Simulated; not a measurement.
## Where the states of SrTl lie

```yaml
crystal:
  lattice:
    - [4.03200, 0.00000, 0.00000]
    - [0.00000, 4.03200, 0.00000]
    - [0.00000, 0.00000, 4.03200]
  atoms:
    - { symbol: Sr, position: [0.00000, 0.00000, 0.00000] }
    - { symbol: Tl, position: [0.50000, 0.50000, 0.50000] }
```

The cell is COD entry 1540774, as deposited and not checked against the literature; nothing was relaxed. It is an old determination, and later ones may differ.

Spin–orbit coupling is left out, though it moves levels of the heavy atoms by tenths of an eV or more.

Level of theory: DFT, PBE, all-electron LAPW, scalar-relativistic.

Settings: a Γ-centred 8×8×8 k mesh, Fermi–Dirac smearing of 0.05 eV, basis error target 0.5 meV/atom, no spin polarisation.

States per eV and cell, averaged over 0.4 eV, from -11.4 to 4.0 eV, with energies (bin centres) from the Fermi level; empty bins are left out. The partial columns, the largest 4 alone, are projections on Löwdin-orthogonalised atomic shells (those that the program's projection atoms carry: the occupied ones and, for some elements, an empty d or f shell; other empty shells have no column), summed over atoms of an element. Weights on diffuse s and p shells depend on that basis and aren't pure angular character.

```json
{"E (eV)": "-11.3", "total": "25.00", "Tl 5d": "24.91", "Tl 6p": "0.02", "Tl 6s": "0.01", "Sr 5s": "0.03"}
{"E (eV)": "-7.7", "total": "0.12", "Tl 5d": "0.00", "Tl 6p": "0.01", "Tl 6s": "0.06", "Sr 5s": "0.05"}
{"E (eV)": "-7.3", "total": "0.35", "Tl 5d": "0.00", "Tl 6p": "0.03", "Tl 6s": "0.20", "Sr 5s": "0.11"}
{"E (eV)": "-6.9", "total": "0.61", "Tl 5d": "0.00", "Tl 6p": "0.06", "Tl 6s": "0.40", "Sr 5s": "0.13"}
{"E (eV)": "-6.5", "total": "1.29", "Tl 5d": "0.00", "Tl 6p": "0.10", "Tl 6s": "1.03", "Sr 5s": "0.12"}
{"E (eV)": "-6.1", "total": "1.69", "Tl 5d": "0.01", "Tl 6p": "0.13", "Tl 6s": "1.47", "Sr 5s": "0.04"}
{"E (eV)": "-5.7", "total": "0.66", "Tl 5d": "0.00", "Tl 6p": "0.06", "Tl 6s": "0.58", "Sr 5s": "0.00"}
{"E (eV)": "-5.3", "total": "0.23", "Tl 5d": "0.00", "Tl 6p": "0.02", "Tl 6s": "0.21", "Sr 5s": "0.00"}
{"E (eV)": "-4.9", "total": "0.05", "Tl 5d": "0.00", "Tl 6p": "0.00", "Tl 6s": "0.05", "Sr 5s": "0.00"}
{"E (eV)": "-2.9", "total": "0.03", "Tl 5d": "0.00", "Tl 6p": "0.02", "Tl 6s": "0.00", "Sr 5s": "0.01"}
{"E (eV)": "-2.5", "total": "0.26", "Tl 5d": "0.00", "Tl 6p": "0.18", "Tl 6s": "0.01", "Sr 5s": "0.05"}
{"E (eV)": "-2.1", "total": "0.53", "Tl 5d": "0.00", "Tl 6p": "0.37", "Tl 6s": "0.03", "Sr 5s": "0.09"}
{"E (eV)": "-1.7", "total": "0.89", "Tl 5d": "0.00", "Tl 6p": "0.64", "Tl 6s": "0.05", "Sr 5s": "0.12"}
{"E (eV)": "-1.3", "total": "2.10", "Tl 5d": "0.00", "Tl 6p": "1.67", "Tl 6s": "0.08", "Sr 5s": "0.17"}
{"E (eV)": "-0.9", "total": "1.43", "Tl 5d": "0.00", "Tl 6p": "1.15", "Tl 6s": "0.08", "Sr 5s": "0.05"}
{"E (eV)": "-0.5", "total": "1.25", "Tl 5d": "0.00", "Tl 6p": "1.05", "Tl 6s": "0.05", "Sr 5s": "0.02"}
{"E (eV)": "-0.1", "total": "1.27", "Tl 5d": "0.00", "Tl 6p": "1.04", "Tl 6s": "0.04", "Sr 5s": "0.01"}
{"E (eV)": "0.3", "total": "1.01", "Tl 5d": "0.00", "Tl 6p": "0.77", "Tl 6s": "0.04", "Sr 5s": "0.01"}
{"E (eV)": "0.7", "total": "1.31", "Tl 5d": "0.00", "Tl 6p": "0.88", "Tl 6s": "0.06", "Sr 5s": "0.03"}
{"E (eV)": "1.1", "total": "1.29", "Tl 5d": "0.00", "Tl 6p": "0.71", "Tl 6s": "0.06", "Sr 5s": "0.08"}
{"E (eV)": "1.5", "total": "1.51", "Tl 5d": "0.00", "Tl 6p": "0.67", "Tl 6s": "0.06", "Sr 5s": "0.24"}
{"E (eV)": "1.9", "total": "2.83", "Tl 5d": "0.00", "Tl 6p": "1.00", "Tl 6s": "0.05", "Sr 5s": "0.18"}
{"E (eV)": "2.3", "total": "2.77", "Tl 5d": "0.00", "Tl 6p": "0.93", "Tl 6s": "0.02", "Sr 5s": "0.19"}
{"E (eV)": "2.7", "total": "1.22", "Tl 5d": "0.00", "Tl 6p": "0.34", "Tl 6s": "0.01", "Sr 5s": "0.13"}
{"E (eV)": "3.1", "total": "0.50", "Tl 5d": "0.00", "Tl 6p": "0.08", "Tl 6s": "0.00", "Sr 5s": "0.11"}
{"E (eV)": "3.5", "total": "1.83", "Tl 5d": "0.00", "Tl 6p": "0.09", "Tl 6s": "0.01", "Sr 5s": "0.15"}
{"E (eV)": "3.9", "total": "2.99", "Tl 5d": "0.00", "Tl 6p": "0.07", "Tl 6s": "0.02", "Sr 5s": "0.11"}
```

Problem. Where is the centre of the filled Tl 5d states between -14 eV and the top of the filled states?

Solution. -11.36 eV from the Fermi level.

Run time: the run behind this (2 atoms in its input) needed 41 s of wall time on one thread of Intel Xeon Platinum 8175M (Skylake/Cascade Lake), with a peak memory of 0.38 GiB. Command: `dft run input.yaml --threads 1 --pin off --max-ram 2048MiB --backend cpu --events-out ev --progress --plain --runs-dir out`. The host was shared with other jobs. The program was a development build.
